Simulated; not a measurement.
input.yaml

```yaml
crystal:
  lattice:
    - [2.8557741595, 0.0, 0.0]
    - [-1.4278870797, 2.4731729696, 0.0]
    - [0.0, 0.0, 9.86285972]
  atoms:
    - { symbol: Re, position: [0.33333333, 0.66666667, 0.60834981] }
    - { symbol: Re, position: [0.66666667, 0.33333333, 0.10834981] }
    - { symbol: Re, position: [0.66666667, 0.33333333, 0.39165019] }
    - { symbol: Re, position: [0.33333333, 0.66666667, 0.89165019] }
    - { symbol: C, position: [0.33333333, 0.66666667, 0.25] }
    - { symbol: C, position: [0.66666667, 0.33333333, 0.75] }
basis:
  ecutwfc: 420
kpoints:
  mp_grid: { grid: [12, 12, 4] }
hamiltonian:
  xc: pbe
scf:
  occupations: { method: gaussian, width: 0.1 }
output:
  forces: true
  stress: true
  eigenvalues: true
  populations: true
```

Run as
```bash
dft run input.yaml --threads 2 --pin off --max-ram 5120MiB --backend cpu --events-out ev --progress --plain --runs-dir out
```

The calculation used an electronic-structure code, DFT PBE, scalar-relativistic, plane waves, PAW.

Abridged output (iterations and final results):

```
SCF iter   1: F=—  HF=-43974.517957 eV  |F-HF|=—  |Δ(HF+E_count)|=         —  Δρ=1.20e-2  dr2=9.02e-2  ethr=1.77e-3  ⟨swp⟩=5.4  Hψ=8140  notcnv=0
SCF iter   2: F=—  HF=-43974.514147 eV  |F-HF|=—  |Δ(HF+E_count)|=   3.81e-3  Δρ=6.66e-3  dr2=2.63e-2  ethr=1.33e-4  ⟨swp⟩=1.1  Hψ=2796  notcnv=0
SCF iter   3: F=—  HF=-43974.513227 eV  |F-HF|=—  |Δ(HF+E_count)|=   9.20e-4  Δρ=8.70e-4  dr2=5.90e-4  ethr=3.86e-5  ⟨swp⟩=2.0  Hψ=3236  notcnv=0
SCF iter   4: F=—  HF=-43974.513143 eV  |F-HF|=—  |Δ(HF+E_count)|=   8.40e-5  Δρ=1.32e-4  dr2=1.43e-5  ethr=8.67e-7  ⟨swp⟩=2.0  Hψ=3217  notcnv=0
SCF iter   5: F=—  HF=-43974.513140 eV  |F-HF|=—  |Δ(HF+E_count)|=   2.47e-6  Δρ=2.88e-5  dr2=1.16e-6  ethr=2.10e-8  ⟨swp⟩=2.0  Hψ=3163  notcnv=0
SCF iter   6: F=-43974.513140 eV  HF=-43974.513140 eV  |F-HF|=1.96e-9  |Δ(HF+E_count)|=   2.14e-7  Δρ=6.09e-6  dr2=2.00e-8  ethr=1.47e-10  ⟨swp⟩=9.0  Hψ=9739  notcnv=0
SCF 1 converged in 6 iterations: F = -43974.513140 eV  dr2 = 2.00e-8
SCF converged after 6 iterations
Free energy (F): -43974.513140 eV
Harris-Foulkes:  -43974.513140 eV  (|F-HF|=1.96e-9)
Internal energy: -43974.509166 eV  (E = F + TS)
E sigma→0 (E₀):  -43974.511153 eV
Entropy (-TS):   -0.003975 eV (-0.662 meV/atom)
Fermi energy:    22.915768 eV
--- Per-component energies (eV) ---
  E_band       = -276.987589
  E_kinetic    = 2345.192719
  E_local      = -3284.305027  (includes V_loc(G=0)·N_el)
  E_nonlocal   = 242.755922
  E_hartree    = 1171.181833
  E_xc         = -1714.668105
  E_vxc        = -1339.014254  (∫ρ·V_xc dr)
  E_paw        = -34832.214763  (= ΣΔE_a)
  E_vpaw       = -583.979018  (= ΣTr[D̂ρ^β])
  E_aug_tail   = -0.000280  (compensation charges beyond the density's cutoff)
  E_ewald      = -7902.451464
  E_smearing   = -0.003975  (= −TS)
--- Forces (eV/Å), atoms counted from 1 ---
  atom   1  Re     0.00000000     0.00000000     0.03603268
  atom   2  Re     0.00000000     0.00000000     0.03603268
  atom   3  Re     0.00000000     0.00000000    -0.03603268
  atom   4  Re     0.00000000     0.00000000    -0.03603268
  atom   5  C      0.00000000     0.00000000     0.00000000
  atom   6  C      0.00000000     0.00000000     0.00000000
--- Stress (GPa, compression-positive) ---
        1.649718       0.000000       0.000000
        0.000000       1.649718       0.000000
        0.000000       0.000000       3.206549
  P = ⅓ Tr σ = 2.1687 GPa (21.687 kbar)
--- Band table (eV; the first three rows and the last of 57) ---
  k-point 0: bands = ["-57.4763", "-57.4592", "-57.4027", "-57.3853", "-19.9184", "-19.6050", "-19.2714", "-19.0799", "-19.0799", "-19.0507", "-19.0507", "-18.9620", "-18.9620", "-18.9331", "-18.9324", "-18.9324", "8.4771", "9.1599", "13.3169", "14.5941", "16.9906", "17.5181", "18.7091", "18.7091", "19.3904", "19.3904", "20.0882", "20.6324", "20.6324", "20.9460", "20.9460", "21.0597", "21.0597", "21.0988", "23.2609", "23.3019", "23.3019", "23.4741", "23.4741", "24.4081", "25.4967"]
  k-point 1: bands = ["-57.4743", "-57.4623", "-57.3996", "-57.3874", "-19.8871", "-19.6798", "-19.1932", "-19.0763", "-19.0763", "-19.0561", "-19.0561", "-18.9681", "-18.9566", "-18.9566", "-18.9360", "-18.9360", "8.5625", "9.0412", "13.5100", "14.4048", "17.0722", "17.4562", "18.7779", "18.7779", "19.2370", "19.2370", "20.1943", "20.6927", "20.6927", "20.9195", "20.9902", "20.9902", "21.2172", "21.2172", "22.5952", "22.5952", "23.4602", "24.1487", "24.1487", "24.2641", "25.3108"]
  k-point 2: bands = ["-57.4688", "-57.4688", "-57.3930", "-57.3930", "-19.7996", "-19.7996", "-19.0670", "-19.0670", "-19.0670", "-19.0670", "-19.0645", "-19.0645", "-18.9454", "-18.9454", "-18.9454", "-18.9454", "8.7858", "8.7858", "13.9593", "13.9593", "17.2713", "17.2713", "18.9724", "18.9724", "18.9724", "18.9724", "20.5238", "20.5238", "20.8353", "20.8353", "20.8353", "20.8353", "21.8390", "21.8390", "21.8390", "21.8390", "23.8890", "23.8890", "24.8183", "24.8183", "24.8183"]
  k-point 56: bands = ["-57.3848", "-57.3848", "-57.3681", "-57.3681", "-19.6755", "-19.6755", "-19.6114", "-19.6114", "-19.5837", "-19.5837", "-19.3444", "-19.3444", "-19.2551", "-19.2551", "-19.0633", "-19.0633", "11.3138", "11.3138", "15.5734", "15.5734", "16.4593", "16.4593", "17.2010", "17.2010", "18.6407", "18.6407", "18.9996", "18.9996", "20.5116", "20.5116", "21.3452", "21.3452", "22.5823", "22.5823", "24.6242", "24.6242", "25.5378", "25.5378", "26.2306", "26.2306", "27.5357"]
--- Löwdin populations: 6 sites ---
  site symbol q [e]
     0     Re     14.5059
     1     Re     14.5059
     2     Re     14.5059
     3     Re     14.5059
     4      C      4.7301
     5      C      4.7301
  spilling = 0.007588 (of n_electrons = 68.000000)
```

The calculation finished and met its thresholds.

It took 2.3 s on 2 threads of INTEL(R) XEON(R) PLATINUM 8581C CPU @ 2.30GHz (Emerald Rapids), on a shared host, peak memory 0.48 GiB.

Spin–orbit coupling is left out, which can shift energies with elements as heavy as these.